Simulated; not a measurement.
A first try at relaxations under a series of pressures of VH2, space group Fm-3m, using the DFT code, driven from Python.

`compress_vh2.py`:
```python
"""Volume and enthalpy of VH2 against pressure."""

import dft as az
import numpy as np
import pandas as pd

def edges_and_angles(cell):
    cell = np.asarray(cell)
    a, b, c = np.linalg.norm(cell, axis=1)
    cosines = cell[1] @ cell[2] / (b * c), cell[0] @ cell[2] / (a * c), cell[0] @ cell[1] / (a * b)
    return (a, b, c, *np.degrees(np.arccos(cosines)))

structure = (
    az.Lattice.of((0.0, 2.1355, 2.1355), (2.1355, 0.0, 2.1355), (2.1355, 2.1355, 0.0))
    .atom("V", (0.0, 0.0, 0.0))
    .atom("H", (0.25, 0.25, 0.25))
    .atom("H", (0.75, 0.75, 0.75))
    .moments(V=2.0)
)

base = structure.calculation()
base = base.functional("pbesol")
base = base.basis(420)
base = base.kpoints(density=5.1)
base = base.occupations("fermi_dirac", width=0.1)
base = base.spin("collinear")

# H = F + PV, with 1 GPa A^3 = 1/160.21766 eV
rows = []
for pressure in [-2, 0, 2, 5, 10]:
    outcome = base.relax(cell=True, pressure=pressure, force_tolerance=0.02, max_steps=30, ediffg=0.05).run(threads=1)
    cell = outcome.lattice.cell_ang
    n_atoms = len(outcome.lattice.sites)
    volume = abs(np.linalg.det(cell)) / n_atoms
    enthalpy = outcome.report["free_energy_ev"] / n_atoms + pressure * volume / 160.21766
    rows.append((pressure, volume, enthalpy, *edges_and_angles(cell)))
    print(f"{pressure} GPa done: {volume:.4f} A^3/atom")

table = pd.DataFrame(rows, columns=["P_GPa", "V_A3_atom", "H_eV_atom", "a", "b", "c", "alpha", "beta", "gamma"])
print(table.round(4).to_string(index=False))
p, v = np.array([row[0] for row in rows], float), np.array([row[1] for row in rows])
print("mean bulk modulus between rows (GPa):", np.round(-np.diff(p) / np.diff(np.log(v)), 1))
```

```console
$ python compress_vh2.py
Traceback (most recent call last):
  File "compress_vh2.py", line 31, in <module>
    outcome = base.relax(cell=True, pressure=pressure, force_tolerance=0.02, max_steps=30, ediffg=0.05).run(threads=1)
              ~~~~~~~~~~^^^^^^^^^^^^^^^^^^^^^^^^^^^^^^^^^^^^^^^^^^^^^^^^^^^^^^^^^^^^^^^^^^^^^^^^^^^^^^^
TypeError: RelaxStep.relax() got an unexpected keyword argument 'ediffg'
```

Why does it end like this?

The fault: the step has no keyword ediffg; its name for that setting is force_tolerance, and without it the default holds. Mended:

```diff
--- before
+++ after
@@ -30,3 +30,3 @@
 for pressure in [-2, 0, 2, 5, 10]:
-    outcome = base.relax(cell=True, pressure=pressure, force_tolerance=0.02, max_steps=30, ediffg=0.05).run(threads=1)
+    outcome = base.relax(cell=True, pressure=pressure, force_tolerance=0.02, max_steps=30).run(threads=1)
     cell = outcome.lattice.cell_ang
```

After the fix:

`python compress_vh2.py` gives:
```text
RunWarning: the starting moments were not kept: the SCF closed with an absolute magnetisation of 1.2e-6 μB, where they sum to 2 μB in size (1 site). That is at most 0.1 of that sum. Measured as dr2_m measures the in/out step, that magnetisation stands 9.9e-13 eV from none, at or under the dr2_threshold of 1.0e-7 eV: it is no larger than a step whose dr2_m would equal this threshold. The system may hold no moment; this SCF shows only that its start led to no more than that. To try another start: [...]
-2 GPa done: 6.0925 A^3/atom
0 GPa done: 6.0253 A^3/atom
2 GPa done: 5.9630 A^3/atom
5 GPa done: 5.8753 A^3/atom
10 GPa done: 5.7421 A^3/atom
 P_GPa  V_A3_atom  H_eV_atom      a      b      c  alpha  beta  gamma
    -2     6.0925  -972.5641 2.9567 2.9567 2.9567   60.0  60.0   60.0
     0     6.0253  -972.4885 2.9458 2.9458 2.9458   60.0  60.0   60.0
     2     5.9630  -972.4137 2.9356 2.9356 2.9356   60.0  60.0   60.0
     5     5.8753  -972.3029 2.9212 2.9212 2.9212   60.0  60.0   60.0
    10     5.7421  -972.1216 2.8989 2.8989 2.8989   60.0  60.0   60.0
mean bulk modulus between rows (GPa): [180.2 192.6 202.4 218. ]
```
(Warnings from the package without file and line, shortened, repeats left out.)

What to keep in mind:
- Absolute energies stand on the zero of these potentials, so only differences at equal settings mean something.
- The SCF didn't keep the moments it started from (some shrank, vanished or turned); what is printed is the state reached.
- At a fixed pressure a relaxation lowers the enthalpy F + PV, while F alone can rise.
- Edges and angles are those of the cell as typed, here a primitive one, not of the conventional cell.
- The structure is a deposited one; some such entries were measured under pressure or heat, so a shift against it needn't be the functional's error alone.
- Symmetry holds the cell in this phase, whether or not it is the stable one at each pressure.
- Run time: 96 s on 1 thread of Intel(R) Xeon(R) Platinum 8488C (Sapphire Rapids), with other jobs on the host, peak memory 0.48 GiB.
